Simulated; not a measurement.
Runs of the program on TiNi. It takes space group Pm-3m (No. 221, cubic). Conventional cell: a = 2.988 Å, b = 2.988 Å, c = 2.988 Å, α = 90.00°, β = 90.00°, γ = 90.00°. Ni (site symmetry m-3m) has 8 Ti at 2.59 Å as nearest neighbours. Ti (site symmetry m-3m) is surrounded by 8 Ni at 2.59 Å. The cell comes from a database or a generator and needn't be the stable form of this composition.

```tsv
task	level	spin	U	cell	k mesh	cutoff (eV)	smearing	hubbard projectors	double counting	gap on the mesh (eV)	pressure (GPa)	moment (μB)	V0 of scaled cells (Å³/atom)	relaxed volume (Å³/atom)	B0 (GPa)
equation of state	PBEsol	collinear, ferromagnetic start	-	as given	9 × 9 × 9	420	fermi-dirac 0.05 eV	-	-	-	-	-	13.10	-	176
equation of state	LDA	collinear, ferromagnetic start	-	as given	9 × 9 × 9	420	fermi-dirac 0.05 eV	-	-	-	-	-	12.67	-	190
density of states	r2SCAN+D3(BJ)+U	non-collinear, antiferromagnetic start, SOC	Ni d U = 5 eV, Ti d U = 3 eV	as given	7 × 7 × 7	500	methfessel-paxton 0.2 eV	ortho-atomic (the default)	fll (the default)	none	2.9	-	-	-	-
relaxation of cell and atoms	LDA+U	collinear, ferromagnetic start	Ni d U = 2 eV, Ti d U = 6 eV	relaxed	9 × 9 × 9	420	methfessel-paxton 0.2 eV	ortho-atomic (the default)	fll (the default)	none	0.0	1.88	-	15.23	-
relaxation of cell and atoms	RPBE+D4	collinear, ferromagnetic start	-	relaxed	9 × 9 × 9	420	fermi-dirac 0.05 eV	-	-	none	0.0	0.00	-	13.46	-
relaxation of cell and atoms	revPBE+D3(BJ)	collinear, ferromagnetic start	-	relaxed	9 × 9 × 9	420	fermi-dirac 0.05 eV	-	-	-	0.0	0.00	-	(b)	-
relaxation of cell and atoms	revPBE+D4	collinear, ferromagnetic start	-	relaxed	9 × 9 × 9	420	fermi-dirac 0.05 eV	-	-	-	0.0	0.00	-	13.42	-
equation of state	r2SCAN	collinear, ferromagnetic start	-	as given	9 × 9 × 9	500	fermi-dirac 0.05 eV	-	-	-	-	-	(a)	-	170
```

Alike in all rows: potentials or basis built-in PAW.

Question: Fill in the values left out.

Answer: (a) 13.37; (b) 12.84.

Caveats: the PAW data sets come from PBE, with cores solved anew for the run's functional, which leaves a small shift of forces and pressure (some runs); the plane-wave basis is chosen anew once the cell has moved, so the energies of steps on either side of that aren't comparable (some runs); the magnetic or orbital state may not be the lowest (some runs); the starting moments weren't kept (some runs); pairwise dispersion overbinds metals, which lowers pressure and volume (some runs); the U is typed as a test and isn't derived for this compound (some runs); moments are unreliable in this version under spin-orbit coupling with a hybrid or U, so they aren't listed (some runs).

A gap of «none» marks a metal or a gap under the smearing width.

Timing: 8 timed runs behind this (inputs of 2 atoms) took 3.9 s to 7.8 min of wall time each (median 19 s), on 2 threads of Arm Neoverse V1 or Intel Xeon 6975P-C (Granite Rapids). Among them: revPBE+D3(BJ) cell relaxation, 3.9 s; revPBE+D4 cell relaxation, 4 s; RPBE+D4 cell relaxation, 4.3 s; PBEsol equation of state, 20 s; r2SCAN equation of state, 89 s; LDA+U cell relaxation, 7.8 min. Launch command of the longest: `dft run input.yaml --threads 2 --pin off --max-ram 5632MiB --backend cpu --events-out ev --progress --plain --runs-dir out`. The times give a sense of scale, and aren't a controlled comparison. The hosts were shared, so the times are rough. The program was a development build.
